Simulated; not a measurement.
# In2Au: equation of state with r2SCAN

In2Au:

```
Au In
1.0
     0.00000    3.25100    3.25100
     3.25100    0.00000    3.25100
     3.25100    3.25100    0.00000
Au In
1 2
Cartesian
  0.0000 0.0000 0.0000
  4.8765 4.8765 4.8765
  1.6255 1.6255 1.6255
```

```json
{
  "Program": "unnamed code",
  "Task": "equation of state",
  "Functional": "r2SCAN",
  "Potentials or basis": "built-in PAW",
  "Cutoff": "500 eV",
  "Density cutoff": "2000 eV",
  "k mesh": "7 × 7 × 7",
  "Occupations": "fermi-dirac, width 0.05 eV",
  "Spin": "no spin polarisation"
}
```

* Equilibrium volume: 23.74 Å³/atom
* Bulk modulus: 62 GPa
* Pressure derivative of the bulk modulus: 7.0

Energy against volume, from the lowest point:
```csv
volume (Å³/atom),energy (meV/atom)
21.532,51.47
21.990,30.57
22.448,15.78
22.907,6.18
23.365,1.13
23.823,0.00
24.281,2.12
```

All runs of the series together: 15 s on 2 threads of Intel(R) Xeon(R) Platinum 8488C (Sapphire Rapids), with other jobs on the host.

Caveat: the PAW data sets were made with another functional, which shifts forces and pressure a little. Spin-orbit coupling is left out, which matters for the levels of Au.
